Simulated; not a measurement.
Input and command of a calculation (plane waves; scalar-relativistic PAW potentials unless the input names others):

```yaml
crystal:
  lattice:
    - [3.4969713992, 6.056932136, 0.0]
    - [3.4969713992, -6.056932136, 0.0]
    - [0.0, 0.0, -13.7021675325]
  atoms:
    - { symbol: Te, position: [0.1632452576, 0.3326096361, 0.8831474877] }
    - { symbol: Te, position: [0.163639436, 0.8304700909, 0.8830116982] }
    - { symbol: Te, position: [0.6659792636, 0.332460737, 0.8830572343] }
    - { symbol: Te, position: [0.6640415234, 0.8317008955, 0.8865653463] }
    - { symbol: Te, position: [0.3209616251, 0.6583775374, 0.3770917874] }
    - { symbol: Te, position: [0.3321928297, 0.1652334595, 0.3994576422] }
    - { symbol: Te, position: [0.8344390222, 0.6616210042, 0.3809475707] }
    - { symbol: Te, position: [0.838117042, 0.173543908, 0.3760954405] }
    - { symbol: Te, position: [0.3209444973, 0.6583531304, 0.1252084731] }
    - { symbol: Te, position: [0.3320780905, 0.1653265655, 0.1029180101] }
    - { symbol: Te, position: [0.834474227, 0.6616050737, 0.1213345309] }
    - { symbol: Te, position: [0.8380891429, 0.1735171944, 0.1261750776] }
    - { symbol: Te, position: [0.1632673544, 0.3325858522, 0.6189449239] }
    - { symbol: Te, position: [0.163739276, 0.8305599789, 0.6190519526] }
    - { symbol: Te, position: [0.6658942489, 0.3323609865, 0.6190039598] }
    - { symbol: Te, position: [0.6639938443, 0.831744638, 0.6154749773] }
    - { symbol: Re, position: [0.1901229741, 0.3101564495, 0.251191251], spin: 2.0 }
    - { symbol: Mo, position: [0.1813084613, 0.8723215568, 0.2511736802] }
    - { symbol: Mo, position: [0.6243441577, 0.3158191928, 0.2511649126] }
    - { symbol: Mo, position: [0.6647671693, 0.8264832321, 0.2511307941] }
    - { symbol: Mo, position: [0.3358797952, 0.6676136605, 0.7510434554] }
    - { symbol: Mo, position: [0.3309005403, 0.1654682317, 0.7510735305] }
    - { symbol: Mo, position: [0.8284894957, 0.667614319, 0.7510085023] }
    - { symbol: Mo, position: [0.8282633092, 0.1597893232, 0.7510419572] }
  host:
    lattice:
      - [3.4969713992, 0.0, 0.0]
      - [-1.7484856996, 3.028466068, 0.0]
      - [0.0, 0.0, 13.7021675325]
    atoms:
      - { symbol: Te, position: [0.3333333333, 0.6666666667, 0.1173720661] }
      - { symbol: Te, position: [0.6666666667, 0.3333333333, 0.6174164537] }
      - { symbol: Te, position: [0.6666666667, 0.3333333333, 0.8826279339] }
      - { symbol: Te, position: [0.3333333333, 0.6666666667, 0.3825835463] }
      - { symbol: Mo, position: [0.3333333333, 0.6666666667, 0.7500222449] }
      - { symbol: Mo, position: [0.6666666667, 0.3333333333, 0.2499777551] }
total_charge: -1
basis:
  ecutwfc: 420
  xc_grid: 2
kpoints:
  mp_grid: { grid: [3, 3, 2], shift: [0.0, 0.0, 0.5] }
hamiltonian:
  xc: pbe
  dispersion: d3bj
scf:
  occupations: { method: gaussian, width: 0.01 }
  mixing: { algorithm: broyden, beta: 1.5, ndim: 1, preconditioner: none }
  max_iter: 60
output:
  forces: true
  eigenvalues: true
magnetization:
  spin_polarized: true
```

```bash
dft run input.yaml --threads 4 --pin off --max-ram 10240MiB --backend cpu --events-out ev --progress --plain --runs-dir out
```

Question: Will this input run?

Answer: The program refuses it, because of mixing far too strong (scf.mixing: not typed → {"algorithm": "broyden", "beta": 1.5, "ndim": 1, "preconditioner": "none"}). Without that key it is accepted.

Abridged log:
```
Error: invalid value for `scf.mixing.beta`: must be finite and in (0, 1]; got 1.5
```